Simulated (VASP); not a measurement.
# GdTe: single point with PBEsol

Crystal: GdTe.

```
CELL_PARAMETERS angstrom
0.00000 3.11293 3.11293
3.11293 0.00000 3.11293
3.11293 3.11293 0.00000
ATOMIC_POSITIONS crystal
Gd 0.00000 0.00000 0.00000
Te 0.50000 0.50000 0.50000
```

The cell comes from a database or a generator and needn't be the stable form of this composition.

```
Program                : VASP 6.6.1
Task                   : single point
Functional             : PBEsol
Potentials or basis    : VASP PAW PBE potentials, release 64 (Gd_3, Te), 4f in core
Cutoff                 : 600 eV
k mesh                 : 7 × 7 × 7
Occupations            : gaussian, width 0.05 eV
Spin                   : collinear spin, ferromagnetic start
Starting moments       : [7.0, 0.0] μB
Further INCAR settings : ALGO = Normal; EDIFF = 1.00e-06; NBANDS = 18
```

The pressure is -3.3 GPa and the band gap on the k mesh is none (metal or under the smearing width). The net moment is 0.00 μB per cell and the valence electrons inside the program's atomic spheres are Gd 7.66; Te 3.49.

Levels at points of the mesh, in eV from the Fermi level:
Spin up:
```
           k point  band 5  band 6  band 7  band 8  band 9  band 10  band 11  band 12
(0.00, 0.00, 0.00)   -2.22   -2.22   -2.22   -0.32   -0.32    -0.32     0.29     0.29
```
Spin down:
```csv
k point,band 6,band 7,band 8,band 9,band 10,band 11
"(0.00, 0.00, 0.00)",-2.22,-2.22,-0.32,-0.32,-0.32,0.29
```

It took 22 s on 1 thread of Intel(R) Xeon(R) 6975P-C (Granite Rapids), with other jobs on the host, peak memory 0.26 GiB.

Caveat: the PAW data sets were made with another functional, which shifts forces and pressure a little; spin-orbit coupling is left out, which moves the levels of the heavy elements; the 4f electrons are frozen in the core as for a trivalent ion, so they carry no moment and show no levels. The state reached can hang on the start; a lower one may exist.
